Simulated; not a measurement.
Crystal: ZrNi.

```
Zr Ni
1.0
     1.63400   -4.96850    0.00000
     1.63400    4.96850    0.00000
     0.00000    0.00000    4.10100
Zr Ni
2 2
Cartesian
  1.6340 1.3822 3.0758
  1.6340 -1.3822 1.0252
  1.6340 4.1566 3.0758
  1.6340 -4.1566 1.0252
```

| Item | Value |
| --- | --- |
| Program | unnamed code |
| Task | relaxation of cell and atoms |
| Functional | PBEsol |
| Dispersion | D3(BJ) |
| Potentials or basis | built-in PAW |
| Cutoff | 420 eV (not typed: the program's choice for these potentials) |
| k mesh | 9 × 9 × 7 |
| Occupations | fermi-dirac, width 0.05 eV |
| Spin | collinear spin, ferromagnetic start |
| Starting moments | [0.0, 0.0, 1.0, 1.0] μB |

At the start: volume 16.65 Å³/atom.

Task: Where does the relaxation end?

Result: It ends after 7 steps and the volume is 15.60 Å³/atom (-6.3 %); space group Cmcm (No. 63, to 0.05 Å); moment 0.00 μB per cell.

The path:
| step | energy change (eV) | largest force (eV/Å) | volume (Å³) |
| --- | --- | --- | --- |
| 1 | 0.0000 | 0.0740 | 66.59 |
| 2 | -0.0131 | 0.3620 | 58.88 |
| 3 | -0.1284 | 0.0749 | 62.77 |
| 4 | -0.1307 | 0.0102 | 62.45 |
| 5 | -0.1317 | 0.0260 | 62.40 |
| 6 | -0.1318 | 0.0065 | 62.42 |
| 7 | -0.1309 | 0.0066 | 62.42 |

Final structure:
```
Zr Ni
1.0
     1.60445   -4.88156    0.00000
     1.60445    4.88156    0.00000
     0.00000    0.00000    3.98453
Zr Ni
2 2
Direct
  0.36014 0.63986 0.75000
  0.63986 0.36014 0.25000
  0.08325 0.91675 0.75000
  0.91675 0.08325 0.25000
```

Caveat: the plane-wave basis is chosen anew once the cell has moved, so the energies of steps on either side of that aren't comparable; pairwise dispersion overbinds metals, which lowers pressure and volume; the PAW data sets come from PBE, with cores solved anew for the run's functional, which leaves a small shift of forces and pressure; the starting moments weren't kept.

A run of the PBEsol+D3(BJ) cell relaxation behind this (4 atoms in its input) needed 3.4 min of wall time on one thread of Intel Xeon at 2.3 GHz, with a peak memory of 0.68 GiB. The command was `dft run input.yaml --threads 1 --pin off --max-ram 3584MiB --backend cpu --events-out ev --progress --plain --runs-dir out`. The host was shared with other jobs. The program was a development build.
